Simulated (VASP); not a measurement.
# KNbO3 (Pm-3m) in VASP: notebook

One crystal, KNbO3, is run at these levels: revPBE+D3, PBE+TS+U, vdW-DF, PBE+dDsC, rSCAN; tasks: band structure, Berry-phase polarisation, hyperfine couplings, density of states.

Program: VASP 6.6.1. These are calculated values, not measurements. Logs are shortened: lines on timing, memory, paths and dates and some standing lists are left out, and cuts for length are marked.

### 1 The structure

Symmetry: Pm-3m, No. 221, cubic system. Conventional cell: a = 4.029 Å, b = 4.029 Å, c = 4.029 Å, α = 90.00°, β = 90.00°, γ = 90.00°. Nb (site symmetry m-3m) is surrounded by 6 O at 2.01 Å. Around K (site symmetry m-3m) lie 12 O at 2.85 Å. Around O (site symmetry 4/mmm) lie 2 Nb at 2.01 Å.

Measurements of this composition are mostly on another form, of space group No. 38.

### 2 Band structure, revPBE+D3

File KNbO3.cif:

```cif
data_KNbO3
_cell_length_a 4.02918278
_cell_length_b 4.02918278
_cell_length_c 4.02918278
_cell_angle_alpha 90.00000000
_cell_angle_beta 90.00000000
_cell_angle_gamma 90.00000000
_space_group_name_H-M_alt 'Pm-3m'
_space_group_name_Hall '-P 4 2 3'
_space_group_IT_number 221
loop_
_space_group_symop_operation_xyz
'x,y,z'
'-x,-y,-z'
'-y,x,z'
'y,-x,-z'
'-x,-y,z'
'x,y,-z'
'y,-x,z'
'-y,x,-z'
'x,-y,-z'
'-x,y,z'
'-y,-x,-z'
'y,x,z'
'-x,y,-z'
'x,-y,z'
'y,x,-z'
'-y,-x,z'
'z,x,y'
'-z,-x,-y'
'z,-y,x'
'-z,y,-x'
'z,-x,-y'
'-z,x,y'
'z,y,-x'
'-z,-y,x'
'-z,x,-y'
'z,-x,y'
'-z,-y,-x'
'z,y,x'
'-z,-x,y'
'z,x,-y'
'-z,y,x'
'z,-y,-x'
'y,z,x'
'-y,-z,-x'
'x,z,-y'
'-x,-z,y'
'-y,z,-x'
'y,-z,x'
'-x,z,y'
'x,-z,-y'
'-y,-z,x'
'y,z,-x'
'-x,-z,-y'
'x,z,y'
'y,-z,-x'
'-y,z,x'
'x,-z,y'
'-x,z,-y'
loop_
_atom_site_label
_atom_site_type_symbol
_atom_site_symmetry_multiplicity
_atom_site_Wyckoff_symbol
_atom_site_fract_x
_atom_site_fract_y
_atom_site_fract_z
_atom_site_occupancy
Nb1 Nb 1 b 0.5000000000 0.5000000000 0.5000000000 1
K1 K 1 a 0.0000000000 0.0000000000 0.0000000000 1
O1 O 3 c 0.5000000000 0.5000000000 0.0000000000 1
```

File POSCAR:

```
Nb K  O 
 1.0000000000000000
     4.0291827800000002    0.0000000000000000    0.0000000000000000
     0.0000000000000000    4.0291827800000002    0.0000000000000000
     0.0000000000000000    0.0000000000000000    4.0291827800000002
 Nb  K   O  
   1   1   3
Cartesian
  2.0145913900000001  2.0145913900000001  2.0145913900000001
  0.0000000000000000  0.0000000000000000  0.0000000000000000
  2.0145913900000001  2.0145913900000001  0.0000000000000000
  0.0000000000000000  2.0145913900000001  2.0145913900000001
  2.0145913900000001  0.0000000000000000  2.0145913900000001
```

File INCAR.step1:

```
SYSTEM = KNbO3
PREC     = Accurate       ! precision mode
ENCUT    = 600            ! plane-wave cutoff, eV
EDIFF    = 1E-5           ! SCF threshold, eV
ISMEAR   = 0              ! smearing method
SIGMA    = 0.01           ! smearing width, eV
LREAL    = .False.        ! projectors in reciprocal space
LASPH    = .True.         ! aspherical terms in the spheres
NELM     = 60             ! most SCF steps
ALGO     = Normal         ! electronic algorithm
ISIF     = 2              ! what is computed and relaxed
LWAVE    = .False.        ! write WAVECAR
LCHARG   = .True.         ! write CHGCAR
LMAXMIX  = 4              ! l up to which the mixer works
GGA      = RE             ! functional
IVDW     = 11             ! dispersion correction
```

File KPOINTS.step1:

```
regular mesh
0
Gamma
  7 7 7
  0 0 0
```

File INCAR.step2:

```
SYSTEM = KNbO3
PREC     = Accurate       ! precision mode
ENCUT    = 600            ! plane-wave cutoff, eV
EDIFF    = 1E-5           ! SCF threshold, eV
ISMEAR   = 0              ! smearing method
SIGMA    = 0.05           ! smearing width, eV
LREAL    = .False.        ! projectors in reciprocal space
LASPH    = .True.         ! aspherical terms in the spheres
NELM     = 60             ! most SCF steps
ALGO     = Normal         ! electronic algorithm
ISIF     = 2              ! what is computed and relaxed
LWAVE    = .False.        ! write WAVECAR
LCHARG   = .False.        ! write CHGCAR
LMAXMIX  = 4              ! l up to which the mixer works
GGA      = RE             ! functional
IVDW     = 11             ! dispersion correction
ICHARG   = 11             ! starting density
```

File KPOINTS.step2:

```
path GXMGRX,MR
15
line-mode
reciprocal
 0.0000000000  0.0000000000  0.0000000000  G
 0.0000000000  0.5000000000  0.0000000000  X

 0.0000000000  0.5000000000  0.0000000000  X
 0.5000000000  0.5000000000  0.0000000000  M

 0.5000000000  0.5000000000  0.0000000000  M
 0.0000000000  0.0000000000  0.0000000000  G

 0.0000000000  0.0000000000  0.0000000000  G
 0.5000000000  0.5000000000  0.5000000000  R

 0.5000000000  0.5000000000  0.5000000000  R
 0.0000000000  0.5000000000  0.0000000000  X

 0.5000000000  0.5000000000  0.0000000000  M
 0.5000000000  0.5000000000  0.5000000000  R
```

Potentials or basis: VASP PAW PBE potentials, release 64 (Nb_sv_GW, K_sv_GW, O_GW).

Run with:

```
$ ase convert -i cif -o vasp KNbO3.cif POSCAR
$ cat potpaw_PBE.64/Nb_sv_GW/POTCAR potpaw_PBE.64/K_sv_GW/POTCAR potpaw_PBE.64/O_GW/POTCAR > POTCAR
$ cp INCAR.step1 INCAR
$ cp KPOINTS.step1 KPOINTS
$ mpirun -np 1 vasp_std > vasp.out
$ cp INCAR.step2 INCAR
$ cp KPOINTS.step2 KPOINTS
$ mpirun -np 1 vasp_std > vasp.out
```

OUTCAR:

```text
SYSTEM = KNbO3
   PREC = Accurate
   ENCUT = 600
   EDIFF = 1E-5
   ISMEAR = 0
   LREAL = .False.
   LASPH = .True.
   NELM = 60
   ISIF = 2
   GGA = RE
   IVDW = 11
   ICHARG = 11
 IVDW          = 11

 ion  position               nearest neighbor table
   1  0.500  0.500  0.500-   3 2.01   4 2.01   5 2.01   3 2.01   5 2.01   4 2.01
   2  0.000  0.000  0.000-
   3  0.500  0.500  0.000-   1 2.01   1 2.01
   4  0.000  0.500  0.500-   1 2.01   1 2.01
   5  0.500  0.000  0.500-   1 2.01   1 2.01

  LATTYP: Found a simple cubic cell.
 ALAT       =     4.0291827800

  Lattice vectors:

 A1 = (   4.0291827800,   0.0000000000,   0.0000000000)
 A2 = (   0.0000000000,   4.0291827800,   0.0000000000)
 A3 = (   0.0000000000,   0.0000000000,   4.0291827800)

Analysis of symmetry for initial positions (statically):
=====================================================================
 Subroutine PRICEL returns:
 Original cell was already a primitive cell.

 Routine SETGRP: Setting up the symmetry group for a
 simple cubic supercell.

 Subroutine GETGRP returns: Found 48 space group operations
 (whereof 48 operations were pure point group operations)
 out of a pool of 48 trial point group operations.

The static configuration has the point symmetry O_h .

Analysis of symmetry for dynamics (positions and initial velocities):
=====================================================================
 Subroutine PRICEL returns:
 Original cell was already a primitive cell.

 Routine SETGRP: Setting up the symmetry group for a
 simple cubic supercell.

 Subroutine GETGRP returns: Found 48 space group operations
 (whereof 48 operations were pure point group operations)
 out of a pool of 48 trial point group operations.

The dynamic configuration has the point symmetry O_h .

 Subroutine INISYM returns: Found 48 space group operations
 (whereof 48 operations are pure point group operations),
 and found     1 'primitive' translations

----------------------------------------------------------------------------------------

                                     Primitive cell

  volume of cell :      65.4110

[... 80 lines left out ...]
   LSORBIT =      F    spin-orbit coupling
   LASPH  =      T    aspherical Exc in radial PAW
   ENCUT  =  600.0 eV  44.10 Ry    6.64 a.u.   8.05  8.05  8.05*2*pi/ulx,y,z
   NELM   =     60;   NELMIN=  2; NELMDL=  0     # of ELM steps
   EDIFF  = 0.1E-04   stopping-criterion for ELM
   LREAL  =      F    real-space projection
   EDIFFG = 0.1E-03   stopping-criterion for IOM
   NSW    =      0    number of steps for IOM
   IBRION =     -1    ionic relax: 0-MD 1-quasi-New 2-CG
   NFREE  =      0    steps in history (QN), initial steepest desc. (CG)
   ISIF   =      2    stress and relaxation
   ISYM   =      2    0-nonsym 1-usesym 2-fastsym
   POTIM  = 0.5000    time-step for ionic-motion
   TEBEG  =    0.0;   TEEND  =   0.0 temperature during run
   PSTRESS=    0.0 pullay stress
   NELECT =      40.0000    total number of electrons
   NUPDOWN=      -1.0000    fix difference up-down
   EMIN   =  10.00;   EMAX   =-10.00  energy-range for DOS
   EFERMI =   0.00;   METHOD = LEGACY
   ISMEAR =     0;   SIGMA  =   0.05  broadening in eV -4-tet -1-fermi 0-gaus
   EFERMI_NEDOS =   21; number of points for ismear=-14 and -15
   IALGO  =     38    algorithm
   IMIX   =      4    mixing-type and parameters
     AMIX     =   0.40;   BMIX     =  1.00
     AMIX_MAG =   1.60;   BMIX_MAG =  1.00
  volume/ion in A,a.u.               =      13.08        88.28
  Fermi-wavevector in a.u.,A,eV,Ry     =   1.389562  2.625891 26.271244  1.930882
  Thomas-Fermi vector in A             =   2.513581
   LORBIT       =      0    0 simple, 1 ext, 2 COOP (PROOUT), +10 PAW based schemes
   GGA     = RE    functional components
   LHFCALC =     F    Hartree Fock is set to
   AEXX    =    0.0000 exact exchange contribution
   IVDW    =    11    specifies the selected vdW correction
   LEPSILON=     F    determine dielectric tensor
   LRPA    =     F    only Hartree local field effects (RPA)
 non-spin polarized calculation
 Gauss-broadening in eV      SIGMA  =   0.05
  energy-cutoff  :      600.00
  volume of cell :       65.41
 maximum number of plane-waves:      2272

 number of electron      40.0000011 magnetization

 Free energy of the ion-electron system (eV)
  ---------------------------------------------------
  ext. energy  EPLUGINS =         0.00000000
  ---------------------------------------------------
  free energy    TOTEN  =       -39.64759224 eV

  energy without entropy =      -39.64759224  energy(sigma->0) =      -39.64759224

 E-fermi :   4.7696     XC(G=0): -10.4662

 val. band max:        4.3735551248   @ k =   0.5000   0.5000   0.5000
 cond. band min:       5.9146741927   @ k =   0.0000   0.0000   0.0000
 fundamental gap:      1.5411190678
 Fermi energy:         4.7695983650

 k-point     1 :       0.0000    0.0000    0.0000
  band No.  band energies     occupation
      1     -50.6521      2.00000
      2     -26.6980      2.00000
      3     -26.6980      2.00000
      4     -26.6980      2.00000
      5     -23.0622      2.00000
      6     -12.8094      2.00000
[... 637 lines left out ...]
     23       8.9653      0.00000
     24      10.6416      0.00000

 [... further k-points ...]

------------------------ aborting loop because EDIFF is reached ----------------------------------------

 Edisp (eV)   -1.73063

 E8    (eV) :    -0.7698

  FORCE on cell =-STRESS in cart. coord.  units (eV):
  Direction    XX          YY          ZZ          XY          YZ          ZX
  --------------------------------------------------------------------------------------
  -------------------------------------------------------------------------------------
  Total       4.24970     4.24970     4.24970    -0.00000     0.00000    -0.00000
  in kB     104.09215   104.09215   104.09215    -0.00000     0.00000    -0.00000
  external pressure =      104.09 kB  Pullay stress =        0.00 kB

 VOLUME and BASIS-vectors are now :
 -----------------------------------------------------------------------------
  energy-cutoff  :      600.00
  volume of cell :       65.41
      direct lattice vectors                 reciprocal lattice vectors
     4.029182780  0.000000000  0.000000000     0.248189287  0.000000000  0.000000000
     0.000000000  4.029182780  0.000000000     0.000000000  0.248189287  0.000000000
     0.000000000  0.000000000  4.029182780     0.000000000  0.000000000  0.248189287

 POSITION                                       TOTAL-FORCE (eV/Angst)
 -----------------------------------------------------------------------------------
      2.01459      2.01459      2.01459         0.000000      0.000000      0.000000
      0.00000      0.00000      0.00000         0.000000      0.000000      0.000000
      2.01459      2.01459      0.00000         0.000000      0.000000      0.000000
      0.00000      2.01459      2.01459         0.000000      0.000000      0.000000
      2.01459      0.00000      2.01459         0.000000      0.000000      0.000000
 -----------------------------------------------------------------------------------
    total drift:                                0.000000     -0.000000     -0.000000

  FREE ENERGIE OF THE ION-ELECTRON SYSTEM (eV)
  ---------------------------------------------------
  free  energy   TOTEN  =       -41.3782264862 eV

  energy  without entropy=      -41.3782264862  energy(sigma->0) =      -41.37822649
```

Run time: 52 s. Hardware: 1 thread of Intel Xeon 6975P-C (Granite Rapids), shared host; peak memory 0.36 GiB.

Results:

```yaml
Band_gap_on_the_k_mesh: 1.60 eV, indirect (least direct gap 2.20 eV)
Band_gap_along_the_path: 1.54 eV, indirect (least direct gap 2.20 eV)
Dispersion_energy_per_atom: -0.346 eV
```

Levels at the corners of the path, in eV from the valence-band top:
```csv
point,band 18,band 19,band 20,band 21,band 22,band 23
Γ,-0.66,-0.66,-0.66,1.54,1.54,1.54
X,-1.43,-0.85,-0.85,1.65,4.06,4.06
X,-1.43,-0.85,-0.85,1.65,4.06,4.06
M,-1.38,-1.38,-0.04,4.09,4.09,5.11
M,-1.38,-1.38,-0.04,4.09,4.09,5.11
Γ,-0.66,-0.66,-0.66,1.54,1.54,1.54
Γ,-0.66,-0.66,-0.66,1.54,1.54,1.54
R,0.00,0.00,0.00,5.21,5.21,5.21
R,0.00,0.00,0.00,5.21,5.21,5.21
X,-1.43,-0.85,-0.85,1.65,4.06,4.06
M,-1.38,-1.38,-0.04,4.09,4.09,5.11
R,0.00,0.00,0.00,5.21,5.21,5.21
```

Caveat: the log is that of the step along the path at fixed density, whose energy, stress, charges and moments have no meaning; the PAW data sets were made with another functional, which shifts forces and pressure a little. As with any semilocal functional, this revPBE gap is likely too small.

### 3 Berry-phase polarisation, PBE+TS+U

File INCAR:

```
SYSTEM = KNbO3
PREC = High
ENCUT = 450
EDIFF = 1E-6
ISMEAR = 0
SIGMA = 0.1
LREAL = .False.
LASPH = .True.
NELM = 80
ALGO = Normal
ISIF = 2
LWAVE = .False.
LCHARG = .False.
LMAXMIX = 4
LDAU = .True.
LDAUTYPE = 2
LDAUL = 2 -1 -1
LDAUU = 3.5 0 0
LDAUJ = 0 0 0
LDAUPRINT = 1
GGA = PE
IVDW = 2
LCALCPOL = .True.
```

File KPOINTS:

```
regular mesh
0
Gamma
  7 7 7
  0 0 0
```

File POSCAR:

```
KNbO3
4.0292
    0.999995726199      0.000000000000      0.000000000000
    0.000000000000      0.999995726199      0.000000000000
    0.000000000000      0.000000000000      0.999995726199
Nb K O
1 1 3
Direct
    0.5000000000      0.5000000000      0.5000000000
    0.0000000000      0.0000000000      0.0000000000
    0.5000000000      0.5000000000      0.0000000000
    0.5000000000      0.0000000000      0.5000000000
    0.0000000000      0.5000000000      0.5000000000
```

Potentials or basis: VASP PAW PBE potentials, release 64 (Nb_sv, K_sv, O).

Run with:

```
$ cat potpaw_PBE.64/Nb_sv/POTCAR potpaw_PBE.64/K_sv/POTCAR potpaw_PBE.64/O/POTCAR > POTCAR
$ mpirun -np 1 vasp_std > vasp.out
```

OUTCAR:

```text
SYSTEM = KNbO3
   PREC = High
   ENCUT = 450
   EDIFF = 1E-6
   ISMEAR = 0
   LREAL = .False.
   LASPH = .True.
   NELM = 80
   ISIF = 2
   GGA = PE
   IVDW = 2
  IVDW =   2

 ion  position               nearest neighbor table
   1  0.500  0.500  0.500-   3 2.01   4 2.01   5 2.01   3 2.01   4 2.01   5 2.01
   2  0.000  0.000  0.000-   3 2.85   4 2.85   5 2.85   4 2.85   5 2.85   3 2.85   5 2.85   5 2.85
                             3 2.85   4 2.85   4 2.85   3 2.85
   3  0.500  0.500  0.000-   1 2.01   1 2.01   2 2.85   2 2.85   2 2.85   2 2.85
   4  0.500  0.000  0.500-   1 2.01   1 2.01   2 2.85   2 2.85   2 2.85   2 2.85
   5  0.000  0.500  0.500-   1 2.01   1 2.01   2 2.85   2 2.85   2 2.85   2 2.85

  LATTYP: Found a simple cubic cell.
 ALAT       =     4.0291827800

  Lattice vectors:

 A1 = (   4.0291827800,   0.0000000000,   0.0000000000)
 A2 = (   0.0000000000,   4.0291827800,   0.0000000000)
 A3 = (   0.0000000000,   0.0000000000,   4.0291827800)

Analysis of symmetry for initial positions (statically):
=====================================================================
[... 757 lines left out ...]
     23       8.7026      0.00000
     24      12.2542      0.00000

------------------------ aborting loop because EDIFF is reached ----------------------------------------

            Ionic dipole moment: p[ion]=(   -50.36478   -50.36478   -50.36478 ) |e| Angst

 Total electronic dipole moment: p[elc]=(    -0.00000    -0.00000     0.00000 ) |e| Angst

  Hirshfeld charges:
            ion         q(e)
   ------------------------------
      1     Nb       0.90651437
      2     K        0.24108495
      3     O       -0.38253311
      4     O       -0.38253311
      5     O       -0.38253311

  Tkatchenko/Scheffler method for vdW energy calculation

  Number of pair interactions contributing to vdW energy:  120144

  Edisp (eV):   -3.75440

  FORCE on cell =-STRESS in cart. coord.  units (eV):
  Direction    XX          YY          ZZ          XY          YZ          ZX
  --------------------------------------------------------------------------------------
  -------------------------------------------------------------------------------------
  Total      -2.16967    -2.16967    -2.16967     0.00000     0.00000     0.00000
  in kB     -53.14401   -53.14401   -53.14401     0.00000     0.00000     0.00000
  external pressure =      -53.14 kB  Pullay stress =        0.00 kB

 VOLUME and BASIS-vectors are now :
 -----------------------------------------------------------------------------
  energy-cutoff  :      450.00
  volume of cell :       65.41
      direct lattice vectors                 reciprocal lattice vectors
     4.029182780  0.000000000  0.000000000     0.248189287  0.000000000  0.000000000
     0.000000000  4.029182780  0.000000000     0.000000000  0.248189287  0.000000000
     0.000000000  0.000000000  4.029182780     0.000000000  0.000000000  0.248189287

 POSITION                                       TOTAL-FORCE (eV/Angst)
 -----------------------------------------------------------------------------------
      2.01459      2.01459      2.01459         0.000000      0.000000      0.000000
      0.00000      0.00000      0.00000         0.000000      0.000000      0.000000
      2.01459      2.01459      0.00000         0.000000      0.000000      0.000000
      2.01459      0.00000      2.01459         0.000000      0.000000      0.000000
      0.00000      2.01459      2.01459         0.000000      0.000000      0.000000
 -----------------------------------------------------------------------------------
    total drift:                                0.000000     -0.000000     -0.000000

  FREE ENERGIE OF THE ION-ELECTRON SYSTEM (eV)
  ---------------------------------------------------
  free  energy   TOTEN  =       -39.9956489605 eV

  energy  without entropy=      -39.9956489605  energy(sigma->0) =      -39.99564896
```

stdout:

```text
POSCAR found type information on POSCAR NbK O
 POSCAR found :  3 types and       5 ions
 scaLAPACK will be used
 LDA part: xc-table for (Slater+PW92), standard interpolation
 POSCAR, INCAR and KPOINTS ok, starting setup
 FFT: planning ... GRIDC
 FFT: planning ... GRID_SOFT
 FFT: planning ... GRID
 WAVECAR not read
 entering main loop
 p_tot=( -0.504E+02 -0.504E+02 -0.504E+02 )
 augmentation electrons   41.1399846157200
 total        electrons   41.1399846157200
 augmentation electrons   381.960698165427
 total        electrons   381.960698165427
 augmentation electrons   5.78166786609731
 soft         electrons   35.3583145950532
 total        electrons   41.1399824611505
 translations:           2           2           2
```

It took 34 s on 1 thread of Intel Xeon 6975P-C (Granite Rapids), shared host; peak memory 0.18 GiB.

Results:

```yaml
Hirshfeld_charges: Nb +0.91; K +0.24; O -0.38 e
Dispersion_energy_per_atom: -0.751 eV
```

Eigenvalues of the final occupation matrices:
```tsv
site	spin	trace	eigenvalues
site 1 d	1	0.86	0.13 0.13 0.13 0.23 0.23
site 1 d	2	0.86	0.13 0.13 0.13 0.23 0.23
```

Dipole moments of the cell (e·Å, modulo the quantum): ionic -50.365, -50.365, -50.365; electronic 0.000, 0.000, 0.000

Caveat: the cutoff is under 1.25 times the usual one of these potentials, so pressure, stress and relaxed cells hold a basis-set (Pulay) error.

(Continued in part 2 of 2.)
